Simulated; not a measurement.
# LiNbO₃, one structure, two calculations

Cell: an entry of the Crystallography Open Database (COD), ions relaxed with PBE at fixed cell.

Space group R-3:H (No. 148); a = 5.2120, c = 14.3560 Å, γ = 120.00°.

```csv
site,Wyckoff,site symmetry,x,y,z
Li,6c,3.,0.0000,0.0000,0.6435
Nb,6c,3.,0.0000,0.0000,0.8560
O,18f,1,0.3615,0.9841,0.4223
```

One atom of each set is listed; the run and its k-mesh use a cell of 10 atoms with edges of 5.65, 5.65, 5.65 Å.

First run. The numbers come from a DFT calculation (PBE, plane waves and PAW, scalar-relativistic, 420 eV cutoff, Γ-centred 7×7×7 k-points, Fermi–Dirac smearing 0.02 eV).

```
site  V_zz (10²¹ V/m²)     η
  Li             0.042  0.00
  Nb              7.55  0.00
   O              1.89  0.74
```

Second run. The same atoms and settings, except that spin–orbit coupling is included (fully relativistic PAW files).

(1) Given the first result, estimate the second.

Results:

(1) 

```json
{"site": "Li", "V_zz": "0.042", "η": "0.00", "change of V_zz": "0.00"}
{"site": "Nb", "V_zz": "7.57", "η": "0.00", "change of V_zz": "+0.02"}
{"site": "O", "V_zz": "1.89", "η": "0.74", "change of V_zz": "0.00"}
```

No V_zz moves by more than 0.02.

Of two timed runs behind this (inputs of 10 atoms), the shorter took 17 s of wall time and the longer 32 s, on 4 threads of Intel Xeon Platinum 8488C (Sapphire Rapids). Launch command: `dft run input.yaml --threads 4 --pin off --max-ram 8192MiB --backend cpu --events-out ev --progress --plain --runs-dir out`. The hosts were shared, so the times are rough. The program was a development build.
